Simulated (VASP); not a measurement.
# In2Se3 (R-3m) in VASP: runs at scaled volumes

Single points of In2Se3 at other volumes, in PBE.

Everything below comes from runs of VASP 6.6.1. Logs are shortened: lines on timing, memory, paths and dates and some standing lists are left out, and cuts for length are marked.

## (1) The undisturbed crystal

Symmetry: R-3m, No. 166, trigonal system. The conventional cell has a = 4.050 Å, b = 4.050 Å, c = 29.410 Å, α = 90.00°, β = 90.00°, γ = 120.00°. In (site symmetry 3m) has 3 Se at 2.67 Å as nearest neighbours. Se (site symmetry -3m) is surrounded by 6 Se at 3.07 Å. Se (site symmetry 3m) is surrounded by 3 In at 2.67 Å.

## (2) Equation of state, PBE, 26.18 Å³/atom (volume scaled by 0.94)

The input, INCAR:

```
SYSTEM = In2Se3
ALGO = Normal ; EDIFF = 1E-7
ENCUT = 520 ; GGA = PE
ISIF = 2 ; ISMEAR = -1
LASPH = .TRUE. ; LCHARG = .FALSE.
LREAL = .FALSE. ; LWAVE = .FALSE.
NBANDS = 30 ; NELM = 100
PREC = Accurate ; SIGMA = 0.05
```

The input, KPOINTS:

```
k-points
0
G
  8 8 8
  0 0 0
```

The input, POSCAR:

```
In2Se3
1.0
    1.9836618701      1.1452677147      9.6032091524
   -1.9836618701      1.1452677147      9.6032091524
    0.0000000000     -2.2905354294      9.6032091524
In Se
2 3
Direct
    0.7780000000      0.7780000000      0.7780000000
    0.2220000000      0.2220000000      0.2220000000
    0.0000000000      0.0000000000      0.0000000000
    0.5990000000      0.5990000000      0.5990000000
    0.4010000000      0.4010000000      0.4010000000
```

Potentials or basis: VASP PAW PBE potentials, release 64 (In_d, Se).

The run is started by

```sh
cat potpaw_PBE.64/In_d/POTCAR potpaw_PBE.64/Se/POTCAR > POTCAR
mpirun -np 1 vasp_std > vasp.out
```

OUTCAR:

```text
SYSTEM = In2Se3
   EDIFF = 1E-7
   ENCUT = 520
   GGA = PE
   ISIF = 2
   ISMEAR = -1
   LASPH = .TRUE.
   LREAL = .FALSE.
   NELM = 100
   PREC = Accurate

 Found     65 irreducible k-points:

 Following reciprocal coordinates:
            Coordinates               Weight
  0.000000  0.000000  0.000000      1.000000
  0.125000  0.000000  0.000000      6.000000
  0.250000  0.000000  0.000000      6.000000
  0.375000  0.000000  0.000000      6.000000
  0.500000  0.000000  0.000000      3.000000
  0.125000  0.125000  0.000000      6.000000
   k-points           NKPTS =     65   k-points in BZ     NKDIM =     65   number of bands    NBANDS=     30
   number of dos      NEDOS =    301   number of ions     NIONS =      5
   total plane-waves  NPLWV = 512000
   dimension x,y,z NGX =    80 NGY =   80 NGZ =   80
   dimension x,y,z NGXF=   160 NGYF=  160 NGZF=  160
   ions per type =               2   3
   NGX,Y,Z   is equivalent  to a cutoff of  13.47, 13.47, 13.47 a.u.
   NGXF,Y,Z  is equivalent  to a cutoff of  26.94, 26.94, 26.94 a.u.
 SYSTEM =  In2Se3
   PREC   = accura    normal or accurate (medium, high low for compatibility)
   ISTART =      0    job   : 0-new  1-cont  2-samecut
   ICHARG =      2    charge: 1-file 2-atom 10-const
   ISPIN  =      1    spin polarized calculation?
   LNONCOLLINEAR =      F non collinear calculations
   LSORBIT =      F    spin-orbit coupling
   LASPH  =      T    aspherical Exc in radial PAW
   ENCUT  =  520.0 eV  38.22 Ry    6.18 a.u.  18.36 18.36 18.36*2*pi/ulx,y,z
   NELM   =    100;   NELMIN=  2; NELMDL= -5     # of ELM steps
   EDIFF  = 0.1E-06   stopping-criterion for ELM
   LREAL  =      F    real-space projection
   EDIFFG = 0.1E-05   stopping-criterion for IOM
   NSW    =      0    number of steps for IOM
   IBRION =     -1    ionic relax: 0-MD 1-quasi-New 2-CG
   NFREE  =      0    steps in history (QN), initial steepest desc. (CG)
   ISIF   =      2    stress and relaxation
   ISYM   =      2    0-nonsym 1-usesym 2-fastsym
   POTIM  = 0.5000    time-step for ionic-motion
   TEBEG  =    0.0;   TEEND  =   0.0 temperature during run
   PSTRESS=    0.0 pullay stress
   NELECT =      44.0000    total number of electrons
   NUPDOWN=      -1.0000    fix difference up-down
   EMIN   =  10.00;   EMAX   =-10.00  energy-range for DOS
   EFERMI =   0.00;   METHOD = LEGACY
   ISMEAR =    -1;   SIGMA  =   0.05  broadening in eV -4-tet -1-fermi 0-gaus
   EFERMI_NEDOS =   21; number of points for ismear=-14 and -15
   IALGO  =     38    algorithm
   IMIX   =      4    mixing-type and parameters
     AMIX     =   0.40;   BMIX     =  1.00
     AMIX_MAG =   1.60;   BMIX_MAG =  1.00
  volume/ion in A,a.u.               =      26.18       176.67
  Fermi-wavevector in a.u.,A,eV,Ry     =   1.138269  2.151017 17.628478  1.295657
  Thomas-Fermi vector in A             =   2.274974
   LORBIT       =      0    0 simple, 1 ext, 2 COOP (PROOUT), +10 PAW based schemes
   GGA     = PE    functional components
   LHFCALC =     F    Hartree Fock is set to
   AEXX    =    0.0000 exact exchange contribution
   IVDW    =     0    specifies the selected vdW correction
   LEPSILON=     F    determine dielectric tensor
   LRPA    =     F    only Hartree local field effects (RPA)
 non-spin polarized calculation
  energy-cutoff  :      520.00
  volume of cell :      130.90
 maximum number of plane-waves:      3564
 NGX is ok and might be reduce to    80
   NGX = 37   NGY = 37   NGZ = 37

 number of electron      44.0000002 magnetization

 Free energy of the ion-electron system (eV)
  ---------------------------------------------------
  ext. energy  EPLUGINS =         0.00000000
  ---------------------------------------------------
  free energy    TOTEN  =       -14.98370813 eV

  energy without entropy =      -14.93177035  energy(sigma->0) =      -14.95773924

 E-fermi :   4.8483     XC(G=0):  -9.5074

 val. band max:        4.8451787142   @ k =   0.5000   0.1250   0.0000
 cond. band min:       4.8483766032   @ k =  -0.3750   0.3750   0.0000
 fundamental gap:      0.0031978890
 Fermi energy:         4.8482685276

 k-point     1 :       0.0000    0.0000    0.0000
  band No.  band energies     occupation
      1     -10.0073      2.00000
      2      -9.8540      2.00000
      3      -9.7892      2.00000
      4      -9.7892      2.00000
      5      -9.7655      2.00000
      6      -9.7655      2.00000
      7      -9.6626      2.00000
      8      -9.6626      2.00000
      9      -9.6594      2.00000
     10      -9.6594      2.00000
     11      -9.6434      2.00000
     12      -9.1662      2.00000
     13      -6.8545      2.00000
     14      -0.7552      2.00000
     15      -0.1307      2.00000
     16       2.6552      2.00000
     17       2.6552      2.00000
     18       2.9282      2.00000
     19       2.9282      2.00000
     20       3.3506      2.00000
     21       4.0694      2.00000
     22       4.7340      1.81531
     23       4.7340      1.81531
     24       6.7643      0.00000
     25       7.1598      0.00000
     26       8.9763      0.00000
     27       9.2509      0.00000
     28       9.2509      0.00000
     29      10.3156      0.00000
     30      10.3156      0.00000

 k-point     2 :       0.1250    0.0000    0.0000
  band No.  band energies     occupation
      1     -10.0916      2.00000
      2      -9.9810      2.00000
      3      -9.7826      2.00000
      4      -9.7569      2.00000
      5      -9.7426      2.00000
      6      -9.7222      2.00000
      7      -9.6767      2.00000
      8      -9.6641      2.00000
      9      -9.6622      2.00000
     10      -9.6523      2.00000
     11      -9.4650      2.00000
     12      -8.9652      2.00000
     13      -6.8276      2.00000
     14      -0.8326      2.00000
     15      -0.0380      2.00000
     16       1.5337      2.00000
     17       2.3118      2.00000
     18       2.3504      2.00000
     19       2.8027      2.00000
     20       3.2561      2.00000
     21       4.5476      1.99512
     22       4.8076      1.38594
     23       5.0990      0.01320
     24       6.4433      0.00000
     25       7.6906      0.00000
     26       8.8538      0.00000
     27       9.2701      0.00000
     28       9.6117      0.00000
     29       9.6723      0.00000
     30      10.2544      0.00000

 k-point     3 :       0.2500    0.0000    0.0000
  band No.  band energies     occupation
      1     -10.1931      2.00000
      2     -10.1346      2.00000
      3      -9.7712      2.00000
      4      -9.7415      2.00000
      5      -9.7150      2.00000
      6      -9.7027      2.00000
      7      -9.6796      2.00000
      8      -9.6653      2.00000
      9      -9.6487      2.00000
     10      -9.6369      2.00000
     11      -9.0261      2.00000
     12      -8.5285      2.00000
     13      -6.8085      2.00000
     14      -1.1000      2.00000
     15      -0.3547      2.00000
     16       0.7325      2.00000
     17       1.5245      2.00000
     18       1.8503      2.00000
     19       2.4265      2.00000
     20       2.5233      2.00000
     21       4.7186      1.86090
     22       4.8571      0.91179
     23       5.4042      0.00003
     24       5.9980      0.00000
     25       8.0409      0.00000
     26       8.2661      0.00000
     27       8.7154      0.00000
     28       9.8627      0.00000
     29      10.4190      0.00000
     30      10.6603      0.00000

 k-point     4 :       0.3750    0.0000    0.0000
  band No.  band energies     occupation
      1     -10.2580      2.00000
      2     -10.2362      2.00000
      3      -9.7662      2.00000
      4      -9.7329      2.00000
      5      -9.7143      2.00000
      6      -9.7079      2.00000
      7      -9.6607      2.00000
      8      -9.6529      2.00000
      9      -9.6249      2.00000
     10      -9.6178      2.00000
     11      -8.4588      2.00000
     12      -8.0884      2.00000
     13      -6.9322      2.00000
     14      -1.4050      2.00000
     15      -1.3472      2.00000
     16       0.5215      2.00000
     17       1.2388      2.00000
     18       1.4743      2.00000
     19       2.0752      2.00000
     20       2.7915      2.00000
     21       3.6608      2.00000
     22       4.8012      1.43876
     23       4.9294      0.32986
     24       6.1444      0.00000
     25       7.3570      0.00000
     26       8.1483      0.00000
     27       9.0547      0.00000
     28       9.6191      0.00000
     29      10.6627      0.00000
     30      11.4121      0.00000

 k-point     5 :       0.5000    0.0000    0.0000
  band No.  band energies     occupation
      1     -10.2766      2.00000
      2     -10.2750      2.00000
      3      -9.7657      2.00000
      4      -9.7307      2.00000
      5      -9.7182      2.00000
      6      -9.7111      2.00000
      7      -9.6507      2.00000
      8      -9.6460      2.00000
      9      -9.6126      2.00000
     10      -9.6090      2.00000
     11      -8.0486      2.00000
     12      -7.9594      2.00000
     13      -7.0954      2.00000
     14      -1.8077      2.00000
     15      -1.4468      2.00000
     16       0.0907      2.00000
     17       1.3387      2.00000
     18       1.6976      2.00000
     19       1.9396      2.00000
     20       2.7899      2.00000
     21       3.7690      2.00000
     22       3.9128      2.00000
     23       4.7607      1.70404
     24       6.3528      0.00000
     25       6.9827      0.00000
     26       8.4009      0.00000
     27       9.3076      0.00000
     28       9.5010      0.00000
     29      10.0419      0.00000
     30      11.3914      0.00000

 k-point     6 :       0.1250    0.1250    0.0000
  band No.  band energies     occupation
      1     -10.0937      2.00000
      2      -9.9781      2.00000
      3      -9.7826      2.00000
      4      -9.7569      2.00000
      5      -9.7427      2.00000
      6      -9.7223      2.00000
      7      -9.6774      2.00000
      8      -9.6627      2.00000
      9      -9.6621      2.00000
     10      -9.6523      2.00000
     11      -9.4654      2.00000
     12      -8.9668      2.00000
     13      -6.8261      2.00000
     14      -0.8300      2.00000
     15      -0.0586      2.00000
     16       1.5295      2.00000
     17       2.3486      2.00000
     18       2.3633      2.00000
     19       2.8048      2.00000
     20       3.3648      2.00000
     21       4.2170      1.99999
     22       4.8095      1.36967
     23       5.2356      0.00086
     24       6.6375      0.00000
     25       7.5152      0.00000
     26       8.9202      0.00000
     27       9.1807      0.00000
     28       9.5033      0.00000
     29       9.7168      0.00000
     30      10.4013      0.00000

 [... further k-points ...]

------------------------ aborting loop because EDIFF is reached ----------------------------------------

  FORCE on cell =-STRESS in cart. coord.  units (eV):
  Direction    XX          YY          ZZ          XY          YZ          ZX
  --------------------------------------------------------------------------------------
  -------------------------------------------------------------------------------------
  Total        5.7287104      5.7287104      2.3359212      0.0000000      0.0000000      0.0000000
  in kB       70.1172943     70.1172943     28.5908111      0.0000000      0.0000000      0.0000000
  external PRESSURE =      56.2751332 kB  Pullay stress =       0.0000000 kB

 VOLUME and BASIS-vectors are now :
 -----------------------------------------------------------------------------
  energy-cutoff  :      520.00
  volume of cell :      130.90
      direct lattice vectors                 reciprocal lattice vectors
     1.983661870  1.145267715  9.603209152     0.252059087  0.145526382  0.034710619
    -1.983661870  1.145267715  9.603209152    -0.252059087  0.145526382  0.034710619
     0.000000000 -2.290535429  9.603209152     0.000000000 -0.291052764  0.034710619

 POSITION                                       TOTAL-FORCE (eV/Angst)
 -----------------------------------------------------------------------------------
      0.00000      0.00000     22.41389         0.000000      0.000000      1.511396
      0.00000      0.00000      6.39574         0.000000     -0.000000     -1.511396
      0.00000      0.00000      0.00000         0.000000      0.000000      0.000000
      0.00000      0.00000     17.25697         0.000000      0.000000      0.796133
      0.00000      0.00000     11.55266         0.000000     -0.000000     -0.796133
 -----------------------------------------------------------------------------------
    total drift:                                0.000000      0.000000      0.000000

  FREE ENERGIE OF THE ION-ELECTRON SYSTEM (eV)
  ---------------------------------------------------
  free  energy   TOTEN  =       -14.9837081251 eV

  energy  without entropy=      -14.9317703468  energy(sigma->0) =      -14.95773924
```

Wall time 37 min (1 thread of Intel Xeon Platinum 8488C (Sapphire Rapids), shared host); peak memory 1 GiB.

What came out:

| Quantity | Value |
| --- | --- |
| Free energy | -14.9837 eV |
| Pressure | 5.6 GPa |
| Largest force | 1.511 eV/Å |
| Band gap on the k mesh | none (metal or under the smearing width) |

Caveat: forces of over 1 eV/Å show positions far from the minimum, so gaps and moduli don't describe the material at rest.
